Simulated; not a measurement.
Energy ranking of ZrSi structures

Method: DFT PBE, scalar-relativistic, plane waves, PAW. Settings: cutoff 420 eV, Γ-centred meshes spaced at most about 0.3 Å⁻¹, and about 0.25 Å⁻¹ or finer for metals (2π included), Gaussian smearing. No spin polarisation.

Energies over the elements count from the elements' standard structures at the same level, with no fitted energy shifts.

Temperature and zero-point effects are left out. Only the structures computed here compete, so a lower one can exist. For metals, differences of a few meV/atom aren't resolved.

Invented guesses and database cells were relaxed alike, and ends that match in structure were merged. ΔE counts from the first row. Coordination counts Si atoms around Zr (those within 1.25 times the shortest such distance or 1.15 times the sum of covalent radii). The ends were matched against large subsets of the Crystallography Open Database and the Materials Project, so a missing match doesn't prove that a structure is unreported.

```
#                reached from        type and space group  atoms  Å³/atom  coordination  ΔE (meV/atom)  gap on mesh (eV)  in databases                               checks
1  a cell as deposited in COD          CrB, Cmcm (No. 63)      4     17.7          Zr 7              0              0.00           COD  no imaginary mode on a 2×2×2 q mesh
2  a cell as deposited in COD          FeB, Pnma (No. 62)      8     17.8          Zr 7              1              0.00           COD                                    -
3             WN type (Fm-3m)  rock salt, Fm-3m (No. 225)      2     19.6          Zr 6            242              0.00      no match                                    -
4             WC type (P-6m2)             P-6m2 (No. 187)      2     18.7          Zr 6            548              0.00      no match                                    -
5                 random cell            P4/mmm (No. 123)      2     21.7          Zr 4           1011              0.00      no match                                    -
6                 random cell            P6/mmm (No. 191)      2     21.1          Zr 2           1407              0.00      no match                                    -
7                 random cell            P4/mmm (No. 123)      2     21.6          Zr 2           1506              0.00      no match                                    -
```

The first two are tied within the noise. The first: Space group Cmcm (No. 63), orthorhombic, a = 3.771 Å, b = 9.958 Å, c = 3.773 Å. Zr has 5 Si at 2.75 Å and 2 Si at 2.92 Å; around Si lie 2 Si at 2.45 Å, 5 Zr at 2.75 Å and 2 Zr at 2.92 Å. Its energy over the elements is −0.95 eV/atom. It is a structure that the Crystallography Open Database (COD) lists. Another listed form, in Pnma, lies only 1 meV/atom higher, within the functional's error.

```xyz
4
Lattice="1.8856 -4.9789 0.0000 1.8856 4.9789 0.0000 0.0000 0.0000 3.7727" Properties=species:S:1:pos:R:3 pbc="T T T"
Zr    1.8856   -3.5340    0.9432
Zr    1.8856    3.5340    2.8295
Si    1.8856   -0.7820    0.9432
Si    1.8856    0.7820    2.8295
```

The second: Space group Pnma (No. 62), orthorhombic, a = 7.015 Å, b = 3.804 Å, c = 5.321 Å. Zr is surrounded by 7 Si at 2.74–2.93 Å; around Si lie 2 Si at 2.48 Å and 7 Zr at 2.74–2.93 Å. Counting Si atoms around Zr, the first and the second both have Zr 7. The first and the second both hold Si–Si chains. Cells relaxed within their symmetry can be saddle points.

Space group Pnma (No. 62). a = 7.015 Å, b = 3.804 Å, c = 5.321 Å, α = 90.00°, β = 90.00°, γ = 90.00°
```json
{"atom": "Zr", "site": "4c", "symmetry": ".m.", "x": "0.1761", "y": "0.2500", "z": "0.1256"}
{"atom": "Si", "site": "4c", "symmetry": ".m.", "x": "0.0426", "y": "0.2500", "z": "0.6383"}
```
